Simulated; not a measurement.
Crystal: LiYbS2.

```
CELL_PARAMETERS angstrom
1.99144 1.14976 5.87835
-1.99144 1.14976 5.87835
0.00000 -2.29952 5.87835
ATOMIC_POSITIONS crystal
Yb 0.00000 0.00000 0.00000
S 0.24524 0.24524 0.24524
S 0.75476 0.75476 0.75476
Li 0.50000 0.50000 0.50000
```

The cell comes from a database or a generator and needn't be the stable form of this composition.

| Item | Value |
| --- | --- |
| Program | unnamed code |
| Task | single point |
| Functional | PBE |
| Potentials or basis | built-in PAW |
| Cutoff | 420 eV (not typed: the program's choice for these potentials) |
| k mesh | 8 × 8 × 8 |
| Occupations | fermi-dirac, width 0.05 eV |
| Spin | collinear spin, ferromagnetic start |
| Starting moments | [1.0, 0.0, 0.0, 0.0] μB |

On this cell: pressure -2.4 GPa; largest force 0.589 eV/Å; net moment 0.68 μB per cell; site moments Yb +0.48; S +0.07; Li +0.00 μB; band gap on the k mesh none (metal or under the smearing width).

The same run follows on a disturbed copy (atoms moved at random, drawn with an rms of 0.05 Å):

```
Yb S Li
1.0
     1.99144    1.14976    5.87835
    -1.99144    1.14976    5.87835
     0.00000   -2.29952    5.87835
Yb S Li
1 2 1
Direct
  0.99256 0.00994 0.99435
  0.22948 0.24460 0.25765
  0.75568 0.75048 0.76095
  0.48947 0.50406 0.50645
```

Problem. What does the disturbed cell give?

Solution. The energy (extrapolated to zero smearing) moves by +9.2 meV/atom; pressure -2.6 GPa; largest force 0.773 eV/Å; net moment 0.68 μB per cell; site moments Yb +0.48; S +0.07, +0.08; Li +0.00 μB; band gap on the k mesh none (metal or under the smearing width).

Forces on the atoms (eV/Å):
```
Yb   0.105 -0.222  0.116
S    0.015  0.176  0.672
S   -0.135  0.050 -0.759
Li   0.015 -0.004 -0.030
```

Stress tensor (GPa, compression positive):
```
-3.50 -0.12 -0.29
-0.12 -3.25 -0.25
-0.29 -0.25 -1.14
```

Caveats: spin-orbit coupling is left out, which moves the levels of the heavy elements; without U or exact exchange the f levels are misplaced, which can close gaps and shift moments and volumes.

Time and hardware: of two timed runs behind this (PBE single point; inputs of 4 atoms), the shorter needed 13 s of wall time and the longer 84 s, on 2 threads of Intel Xeon at 2.6 GHz (Ice Lake). Launch command: `dft run input.yaml --threads 2 --pin off --max-ram 5120MiB --backend cpu --events-out ev --progress --plain --runs-dir out`. The hosts were shared with other jobs. The program was a development build.
